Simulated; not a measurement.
The system is InAs.

```
CELL_PARAMETERS angstrom
4.31140 0.00000 0.00000
-2.15570 3.73378 0.00000
0.00000 0.00000 7.08879
ATOMIC_POSITIONS crystal
In 0.33333 0.66667 0.00059
In 0.66667 0.33333 0.50059
As 0.33333 0.66667 0.37491
As 0.66667 0.33333 0.87491
```

Measurements of this composition are mostly on another form, of space group No. 216.

Program: an electronic-structure code. Alike in all runs: potentials or basis built-in PAW; cell as given; cutoff (eV) 420. Hardware: 2 threads of Intel(R) Xeon(R) Processor @ 2.50GHz (Skylake/Cascade Lake) (shared host).

**Question.** Order these runs on this cell by their wall time, lowest first.
A. task band structure; level LDA; spin off; k mesh 7 × 7 × 4; smearing fermi-dirac 0.05 eV; points for each segment of the path 14
B. task single point; level PBE; spin off; k mesh 7 × 7 × 4; smearing gaussian 0.029 eV
C. task band structure; level PBE; spin SOC, no magnetisation; k mesh 5 × 5 × 3; smearing fermi-dirac 0.05 eV; points for each segment of the path 14

**Answer.** B (8 s), A (22 s), C (130 s).
